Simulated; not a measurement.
# InP (P6_3mc): settings compared

One crystal, InP, is run at these levels: HSEsol, PBEsol0; tasks: band structure.

Everything below comes from runs of the program. Logs are shortened: lines on timing, memory, paths and dates and some standing lists are left out, and cuts for length are marked.

## (1) Starting point

The structure is hexagonal, space group P6_3mc (No. 186). The conventional cell has a = 4.168 Å, b = 4.168 Å, c = 6.840 Å, α = 90.00°, β = 90.00°, γ = 120.00°. Around In (site symmetry 3m) lie 4 P at 2.55 to 2.56 Å. Around P (site symmetry 3m) lie 4 In at 2.55 to 2.56 Å.

Measurements of this composition are mostly on another form, of space group No. 216.

## (2) Band structure, HSEsol

input.yaml

```yaml
crystal:
  lattice:
    - [4.1681106533, 0.0, 0.0]
    - [-2.0840553266, 3.6096897115, 0.0]
    - [0.0, 0.0, 6.83999007]
  atoms:
    - { symbol: In, position: [0.3333333333, 0.6666666667, 0.00019625] }
    - { symbol: In, position: [0.6666666667, 0.3333333333, 0.50019625] }
    - { symbol: P, position: [0.3333333333, 0.6666666667, 0.37480475] }
    - { symbol: P, position: [0.6666666667, 0.3333333333, 0.87480475] }
hamiltonian:
  xc:
    exchange: hjs_pbesol
    correlation: pbesol
    exx: { coeff: 0.25, omega: 0.207 }
  pseudopotentials: { kind: paw }
kpoints:
  mp_grid: { grid: [4, 4, 2] }
  band_path:
    path:
      - [[0.0, 0.0, 0.0], [0.5, 0.0, 0.0], [0.3333333333, 0.3333333333, 0.0], [0.0, 0.0, 0.0], [0.0, 0.0, 0.5], [0.5, 0.0, 0.5], [0.3333333333, 0.3333333333, 0.5], [0.0, 0.0, 0.5]]
      - [[0.5, 0.0, 0.5], [0.5, 0.0, 0.0]]
      - [[0.3333333333, 0.3333333333, 0.0], [0.3333333333, 0.3333333333, 0.5]]
    npoints: 4
scf:
  occupations: { method: fermi_dirac, width: 0.05 }
  n_extra_bands: 10
output:
  forces: true
  stress: true
  eigenvalues: true
  fatbands: false
```

Potentials or basis: built-in PAW.

On the command line:

```
$ dft run input.yaml --threads 2 --pin off --max-ram 5632MiB --backend cpu --events-out ev --progress --plain --runs-dir out
```

What it wrote:

```text
Warning: output.stress: scf.convergence.dr2_threshold = 1e-7 eV (the SCF's general default) is looser than the 4e-10 eV advised for a printed stress (1e-10 eV for each atom of the cell: 4). What an SCF threshold leaves in a stress goes as its square root, and in the free energy as the threshold itself, and one threshold admits the most on a small cell: of the crystals measured, under no hybrid functional and no lock of the moments, on runs that ended without the residual-converged pass, on stresses that held no estimate of that error, the worst erred by over 100 MPa in a component at 1e-7 eV an atom and by under 5 at 1e-10. Set scf.convergence.dr2_threshold to 4e-10 eV or tighter. The threshold is an SCF's pass mark: one that does not reach it within its budget of iterations ends unconverged, or closes short of it on a stop that the run arms, and scf.convergence.dr2_threshold's page says what that costs each kind of run
Warning: output.stress: scf.exx.energy_threshold = 1e-6 eV is looser than the 4e-8 eV advised for a stress under a hybrid functional (1e-8 eV for each atom of the cell: 4). Every SCF of the exchange loop can meet its threshold on dr2 while the loop round them stops early: no threshold on dr2 bounds what that leaves in the stress. Set scf.exx.energy_threshold to 4e-8 eV or tighter. The threshold is the loop's pass mark: a loop that does not reach it within its budget of cycles ends unconverged, and scf.exx.energy_threshold's page has the law
Warning: RAYON_NUM_THREADS=2 ignored (pool sized by the plan → 2); use --threads N
scf.n_extra_bands = 10 over 18 filled bands (N_el = 36.0): the run solves 28 bands
Engine: dft, x86_64-unknown-linux-gnu
Pseudopotentials: kind: paw
Pseudopotential: In, paw, valence charge 13, recommended cutoff 420 eV (normal), In.paw
Pseudopotential: P, paw, valence charge 5, recommended cutoff 420 eV (normal), P.paw
Functional definition: unnamed
  parameter a_1 = 0.25
  parameter omega_1 = 0.207/angstrom
  exchange = pbe_x(mu = 0.12345679012345678) + (-a_1)*hjs_pbesol_x_sr(omega_1) + a_1*exact_x_sr(omega_1)
  correlation = pbe_c(beta = 0.046)
Crystal: 4 atoms, lattice volume = 102.912 Å³
Basis set: ecut = 420 eV, 1985 PW (Γ), exchange–correlation on 60×60×96 points (8 copies of the dense FFT grid, shifted against one another)
Bands: 28, of which v1, the nominal top of the filled ones, is band 18 counted from 1 (17 counted from 0)
Symmetry: 12 space group operations
Space group: P63mc (ITA 186), of the structure as read, at distance tolerance 4.7e-5 Å
k-points: 8 of 32
Non-local potential: In, projectors of the file, l = 0: 2, l = 1: 2, l = 2: 2, l = 3: 2
Non-local potential: P, projectors of the file, l = 0: 2, l = 1: 2, l = 2: 2
PAW form: soft (Blöchl's): semilocal exchange-correlation on the pseudo side does not see the compensation charge
PAW frozen core: In, regenerated for the run's functional, and the local potential with it (the file was generated under x = pbe(κ = 0.804, μ = 0.2195149727645171), c = pbe(β = 0.06672455060314922))
PAW frozen core: P, regenerated for the run's functional, and the local potential with it (the file was generated under x = pbe(κ = 0.804, μ = 0.2195149727645171), c = pbe(β = 0.06672455060314922))
PAW one-centre angular grid: In, 590 points (default); XC on 64 Gauss nodes
PAW one-centre angular grid: P, 110 points (default); XC on 64 Gauss nodes
Initial density: superposition of atomic densities (neutral atoms: chi_scale 0, normalization atom), corrected by the library's trained network
Initial wavefunctions: pseudopotential atomic-orbital guess
Functional: x = pbesol(κ = 0.804, μ = 0.12345679012345678), c = pbesol(β = 0.046), warm-up for x = hjs_pbesol + 0.25 (exact − hjs_pbesol) at short range (ω = 0.207 Å⁻¹), c = pbesol(β = 0.046)
SCF iter   1: F=—  HF=-12531.607870 eV  |F-HF|=—  |Δ(HF+E_count)|=         —  Δρ=4.92e-3  dr2=4.32e-2  ethr=1.77e-3  ⟨swp⟩=12.6  Hψ=1150  notcnv=0
preconditioner: auto → none  [insulator: Δε(μ)=0.516 eV  Ē_g=15.319 eV  σ=0.050 eV  W_gap=0.99  n_scr=22 (ndim 8)  ℏωp=22.0 eV  f_vac=0.034  D(μ)=0.02/eV (n_scr^D=0)]
iter 2 solved again at ethr=2.95e-6 eV; its pass at ethr=1.20e-4 eV (dr2=1.06e-3 eV) is discarded
SCF iter   2: F=—  HF=-12531.594856 eV  |F-HF|=—  |Δ(HF+E_count)|=   1.30e-2  Δρ=1.03e-3  dr2=1.20e-3  ethr=2.95e-6  ⟨swp⟩=3.1  Hψ=1042  notcnv=0  defer=1
SCF iter   3: F=—  HF=-12531.594581 eV  |F-HF|=—  |Δ(HF+E_count)|=   2.75e-4  Δρ=3.71e-4  dr2=1.14e-4  ethr=2.95e-6  ⟨swp⟩=3.2  Hψ=489  notcnv=0  defer=1
SCF iter   4: F=-12531.594628 eV  HF=-12531.594618 eV  |F-HF|=9.56e-6  |Δ(HF+E_count)|=   3.70e-5  Δρ=1.59e-4  dr2=2.06e-5  ethr=3.17e-7  ⟨swp⟩=3.9  Hψ=411  notcnv=0  defer=1
SCF 1 stopped early in 4 iterations: F = -12531.594628 eV  dr2 = 2.06e-5
Initial density: handed on by an earlier stage of this run
Initial wavefunctions: those handed on with the density
Functional: x = hjs_pbesol + 0.25 (exact − hjs_pbesol) at short range (ω = 0.207 Å⁻¹), c = pbesol(β = 0.046)
Exchange kernel: α = 0.2500, screened, ω = 0.2070 Å⁻¹, Wigner–Seitz truncation, v(0) = 1035.4894 eV·Å³, q-mesh 4×4×2, nearest image of the exchange supercell L = 13.68 Å, pair-density grid 20×20×30, without the augmentation charges, whose exchange is taken in its separable form by FFT convolution over the k-point mesh (sized by the pseudopotential files, 25×25×48 at the most), smooth part of the exact exchange by density-matrix convolution
Frozen-core exchange: fock
SCF iter   1: F=—  HF=-12589.256058 eV  |F-HF|=—  |Δ(HF+E_count)|=         —  Δρ=5.55e-3  dr2=2.11e-2  ethr=5.73e-7  ⟨swp⟩=9.8  Hψ=1281  notcnv=0
preconditioner: auto → none  [insulator: Δε(μ)=1.297 eV  Ē_g=17.441 eV  σ=0.050 eV  W_gap=1.00  n_scr=22 (ndim 8)  ℏωp=22.0 eV  f_vac=0.029  D(μ)=0.00/eV (n_scr^D=0)]
SCF iter   2: F=—  HF=-12589.250084 eV  |F-HF|=—  |Δ(HF+E_count)|=   5.97e-3  Δρ=1.41e-3  dr2=2.87e-3  ethr=5.73e-7  ⟨swp⟩=4.0  Hψ=682  notcnv=0
SCF iter   3: F=—  HF=-12589.260247 eV  |F-HF|=—  |Δ(HF+E_count)|=   1.02e-2  Δρ=1.19e-3  dr2=9.71e-4  ethr=5.73e-7  ⟨swp⟩=4.8  Hψ=679  notcnv=0
SCF iter   4: F=—  HF=-12589.260008 eV  |F-HF|=—  |Δ(HF+E_count)|=   2.39e-4  Δρ=2.28e-4  dr2=4.20e-5  ethr=5.73e-7  ⟨swp⟩=3.4  Hψ=512  notcnv=0
SCF iter   5: F=-12589.260122 eV  HF=-12589.260124 eV  |F-HF|=1.87e-6  |Δ(HF+E_count)|=   1.15e-4  Δρ=8.46e-5  dr2=4.51e-6  ethr=8.14e-8  ⟨swp⟩=4.1  Hψ=515  notcnv=0
SCF 2 stopped early in 5 iterations: F = -12589.260122 eV  dr2 = 4.51e-6
  Residual-converged pass: ⟨swp⟩=4.9  Hψ=651  notcnv=0  max |occ|·‖R‖ = 5.8e-6 eV (tolerance 6.7e-6 eV)  dr2=4.39e-6  dr2_onsite=7.04e-7  max |Δocc| = 2.9e-12
hybrid outer 1: dexx = +1.162e-2 eV, tail = 2.18e-5 eV
Exchange kernel: α = 0.2500, screened, ω = 0.2070 Å⁻¹, Wigner–Seitz truncation, v(0) = 1035.4894 eV·Å³, q-mesh 4×4×2, nearest image of the exchange supercell L = 13.68 Å, pair-density grid 20×20×30, without the augmentation charges, whose exchange is taken in its separable form by FFT convolution over the k-point mesh (sized by the pseudopotential files, 25×25×48 at the most), smooth part of the exact exchange by density-matrix convolution
Frozen-core exchange: fock
SCF iter   1: F=—  HF=-12589.259902 eV  |F-HF|=—  |Δ(HF+E_count)|=         —  Δρ=3.52e-5  dr2=1.09e-6  ethr=3.03e-7  ⟨swp⟩=6.4  Hψ=629  notcnv=0
preconditioner: auto → none  [insulator: Δε(μ)=1.345 eV  Ē_g=17.401 eV  σ=0.050 eV  W_gap=1.00  n_scr=22 (ndim 8)  ℏωp=22.0 eV  f_vac=0.030  D(μ)=0.00/eV (n_scr^D=0)]
SCF iter   2: F=—  HF=-12589.259902 eV  |F-HF|=—  |Δ(HF+E_count)|=   2.31e-7  Δρ=1.11e-5  dr2=1.26e-7  ethr=2.15e-9  ⟨swp⟩=4.0  Hψ=596  notcnv=0
SCF iter   3: F=—  HF=-12589.259903 eV  |F-HF|=—  |Δ(HF+E_count)|=   3.41e-7  Δρ=7.79e-6  dr2=4.40e-8  ethr=2.00e-10  ⟨swp⟩=4.6  Hψ=615  notcnv=0  defer=2
SCF iter   4: F=—  HF=-12589.259903 eV  |F-HF|=—  |Δ(HF+E_count)|=   1.73e-8  Δρ=1.34e-6  dr2=1.28e-9  ethr=1.12e-10  ⟨swp⟩=3.2  Hψ=477  notcnv=0  defer=1
SCF iter   5: F=-12589.259903 eV  HF=-12589.259903 eV  |F-HF|=4.91e-10  |Δ(HF+E_count)|=   3.88e-9  Δρ=1.04e-6  dr2=5.64e-10  ethr=1.98e-12  ⟨swp⟩=4.6  Hψ=634  notcnv=0  defer=3
SCF 3 converged in 5 iterations: F = -12589.259903 eV  dr2 = 5.64e-10
  Residual-converged pass: ⟨swp⟩=3.0  Hψ=413  notcnv=0  max |occ|·‖R‖ = 5.6e-7 eV (tolerance 6.3e-7 eV)  dr2=5.63e-10  dr2_onsite=2.02e-10  max |Δocc| = 2.4e-15
hybrid outer 2: dexx = +3.739e-7 eV, tail = 4.60e-9 eV, Δε = 1.11e-3 eV (about 2.14e-5 eV left of the loop's levels), ΔF = 8.05e-4 eV/Å (tail 1.81e-4)
NSCF: frozen V_eff on 39 k-points
hybrid SCF converged: 2 outer / 10 inner (+4 warm-up), last move |dexx| = 3.74e-7 eV, tail = 4.60e-9 eV
Stability not checked: this state was not tested for a lower state beside it, because the functional holds exact exchange (a hybrid, or Hartree-Fock), whose exchange loop this test does not read (fock_operator; see scf.lower_state_search)
Free energy (F): -12589.259903 eV
Frozen-core exchange: fock
Harris-Foulkes:  -12589.259903 eV  (|F-HF|=4.91e-10)
Internal energy: -12589.259903 eV  (E = F + TS)
E sigma→0 (E₀):  -12589.259903 eV
Entropy (-TS):   -0.000000 eV (-0.000 meV/atom)
Fermi energy:    6.975661 eV
--- Per-component energies (eV) ---
  E_band       = -171.723316
  E_kinetic    = 626.695512
  E_local      = -2832.558447  (includes V_loc(G=0)·N_el)
  E_nonlocal   = 805.090060
  E_hartree    = 1117.290786
  E_xc         = -438.103452
  E_vxc        = -256.824716  (∫ρ·V_xc dr)
  E_exx        = -80.814831  (= α·E_x^exact, valence–valence)
  E_paw        = -9367.016997  (= ΣΔE_a)
  E_vpaw       = -587.078198  (= ΣTr[D̂ρ^β])
  E_aug_tail   = 0.000058  (compensation charges beyond the density's cutoff)
  E_ewald      = -2421.090957
  E_core_change = 1.248366  (= ΣΔE_core)
  E_smearing   = -0.000000  (= −TS)
  E_closure    = 0.000000  (closes the sum)
  Σ components = -12589.259903   (vs F -12589.259903, Δ=-1.82e-12)
--- Forces (eV/Å), atoms counted from 1 ---
  atom   1  In    -0.00000000    -0.00000000     0.00922925
  atom   2  In     0.00000000     0.00000000     0.00922925
  atom   3  P     -0.00000000    -0.00000000    -0.00921963
  atom   4  P      0.00000000     0.00000000    -0.00921963
  max |Σ_I F_I| component: 1.93e-5 eV/Å
--- Stress (GPa, compression-positive) ---
       -1.702613      -0.000000       0.000000
        0.000000      -1.702613       0.000000
        0.000000       0.000000      -2.315888
  P = ⅓ Tr σ = -1.9070 GPa (-19.070 kbar)
--- Band table (eV; the first three rows and the last of 8) ---
  k-point 0: bands = ["-9.7548", "-9.6483", "-9.6399", "-9.6399", "-9.6171", "-9.6171", "-9.5077", "-9.5077", "-9.4773", "-9.4773", "-6.3763", "-4.5532", "0.0484", "5.1635", "5.1635", "6.1871", "6.2841", "6.2841", "7.6291", "8.1296", "10.9709", "10.9709", "11.3018", "12.5949", "12.5949", "14.8270", "14.8851", "14.8851"]
  k-point 1: bands = ["-9.7020", "-9.7020", "-9.6298", "-9.6298", "-9.6298", "-9.6298", "-9.4912", "-9.4912", "-9.4912", "-9.4912", "-5.6622", "-5.6622", "2.5445", "2.5445", "5.6683", "5.6683", "5.6683", "5.6683", "8.7455", "8.7455", "11.6066", "11.6066", "11.6066", "11.6066", "12.2635", "12.2635", "15.9443", "15.9443"]
  k-point 2: bands = ["-9.7827", "-9.6998", "-9.6262", "-9.6181", "-9.5869", "-9.5869", "-9.5180", "-9.5015", "-9.4932", "-9.4703", "-5.7316", "-4.1180", "0.2894", "2.7483", "3.2911", "4.3552", "5.4465", "5.6989", "9.1140", "9.3826", "11.1550", "11.5784", "11.7788", "13.0677", "13.5673", "14.0358", "14.3258", "14.9330"]
  k-point 7: bands = ["-9.7713", "-9.7713", "-9.5931", "-9.5931", "-9.5827", "-9.5827", "-9.5050", "-9.5050", "-9.4851", "-9.4851", "-4.2694", "-4.2694", "0.4488", "0.4488", "3.3054", "3.3054", "4.5658", "4.5658", "9.5834", "9.5834", "11.6305", "11.6305", "12.4511", "12.4511", "13.3834", "13.3834", "16.6297", "16.6297"]
```

Run time: 7.1 min. Hardware: 2 threads of Intel Xeon at 2.50GHz (Skylake/Cascade Lake), shared host; peak memory 0.95 GiB.

What came out:

- Free energy: -12589.2599 eV
- Pressure: -1.9 GPa
- Largest force: 0.009 eV/Å
- Band gap on the k mesh: 1.34 eV, direct
- Band gap along the path: 1.35 eV, direct

Forces on the atoms (eV/Å):
```
In   0.000  0.000  0.009
In   0.000  0.000  0.009
P    0.000  0.000 -0.009
P    0.000  0.000 -0.009
```

Levels at the corners of the path, in eV from the valence-band top:
```tsv
point	band 15	band 16	band 17	band 18	band 19	band 20	band 21	band 22
Γ	-1.12	-0.10	0.00	0.00	1.35	1.85	4.69	4.69
M	-3.76	-2.52	-2.08	-1.09	2.44	3.25	4.31	5.54
K	-4.20	-2.74	-2.74	-2.50	3.15	5.20	5.20	7.02
Γ	-1.12	-0.10	0.00	0.00	1.35	1.85	4.69	4.69
A	-0.62	-0.62	-0.62	-0.62	2.46	2.46	5.32	5.32
L	-1.93	-1.93	-1.90	-1.90	2.36	2.36	3.97	3.97
H	-3.49	-3.49	-1.56	-1.56	3.21	3.21	5.34	5.34
A	-0.62	-0.62	-0.62	-0.62	2.46	2.46	5.32	5.32
L	-1.93	-1.93	-1.90	-1.90	2.36	2.36	3.97	3.97
M	-3.76	-2.52	-2.08	-1.09	2.44	3.25	4.31	5.54
K	-4.20	-2.74	-2.74	-2.50	3.15	5.20	5.20	7.02
H	-3.49	-3.49	-1.56	-1.56	3.21	3.21	5.34	5.34
```

Caveat: the k mesh is coarse (spacing up to 0.46 Å⁻¹), so the values aren't converged, least of all with exact exchange; spin-orbit coupling is left out, which moves the levels of the heavy elements; the PAW data sets come from PBE, with cores solved anew for the run's functional, which leaves a small shift of forces and pressure; the thresholds are loose for stress.

## (3) Band structure, PBEsol0

input.yaml, as its differences from that of step 2:

```diff
@@ -11,6 +11,3 @@
 hamiltonian:
-  xc:
-    exchange: hjs_pbesol
-    correlation: pbesol
-    exx: { coeff: 0.25, omega: 0.207 }
+  xc: { exchange: pbesol, correlation: pbesol, exx: { coeff: 0.25 } }
   pseudopotentials: { kind: paw }
```

Potentials or basis: built-in PAW.

On the command line:

```
$ dft run input.yaml --threads 2 --pin off --max-ram 5632MiB --backend cpu --events-out ev --progress --plain --runs-dir out
```

Wall time 7.1 min (2 threads of Intel Xeon at 2.50GHz (Skylake/Cascade Lake), shared host); peak memory 0.95 GiB.

The run converged. Its results:

- Free energy: -12589.5485 eV
- Pressure: -2.1 GPa
- Largest force: 0.009 eV/Å
- Band gap on the k mesh: 2.00 eV, direct
- Band gap along the path: 2.00 eV, direct

Forces on the atoms (eV/Å):
```
In   0.000  0.000  0.009
In   0.000  0.000  0.009
P    0.000  0.000 -0.009
P    0.000  0.000 -0.009
```

Stress tensor (GPa, compression positive):
```
-1.90  0.00  0.00
 0.00 -1.90  0.00
 0.00  0.00 -2.51
```

Levels at the corners of the path, in eV from the valence-band top:
| point | band 15 | band 16 | band 17 | band 18 | band 19 | band 20 | band 21 | band 22 |
| --- | --- | --- | --- | --- | --- | --- | --- | --- |
| Γ | -1.14 | -0.09 | 0.00 | 0.00 | 2.00 | 2.52 | 5.38 | 5.38 |
| M | -3.83 | -2.56 | -2.10 | -1.11 | 3.12 | 3.94 | 5.00 | 6.24 |
| K | -4.29 | -2.78 | -2.78 | -2.56 | 3.82 | 5.93 | 5.93 | 7.73 |
| Γ | -1.14 | -0.09 | 0.00 | 0.00 | 2.00 | 2.52 | 5.38 | 5.38 |
| A | -0.63 | -0.63 | -0.63 | -0.63 | 3.14 | 3.14 | 6.03 | 6.03 |
| L | -1.96 | -1.96 | -1.93 | -1.93 | 3.03 | 3.03 | 4.66 | 4.66 |
| H | -3.57 | -3.57 | -1.57 | -1.57 | 3.89 | 3.89 | 6.03 | 6.03 |
| A | -0.63 | -0.63 | -0.63 | -0.63 | 3.14 | 3.14 | 6.03 | 6.03 |
| L | -1.96 | -1.96 | -1.93 | -1.93 | 3.03 | 3.03 | 4.66 | 4.66 |
| M | -3.83 | -2.56 | -2.10 | -1.11 | 3.12 | 3.94 | 5.00 | 6.24 |
| K | -4.29 | -2.78 | -2.78 | -2.56 | 3.82 | 5.93 | 5.93 | 7.73 |
| H | -3.57 | -3.57 | -1.57 | -1.57 | 3.89 | 3.89 | 6.03 | 6.03 |

Caveat: the k mesh is coarse (spacing up to 0.46 Å⁻¹), so the values aren't converged, least of all with exact exchange; spin-orbit coupling is left out, which moves the levels of the heavy elements; the PAW data sets come from PBE, with cores solved anew for the run's functional, which leaves a small shift of forces and pressure; the thresholds are loose for stress.
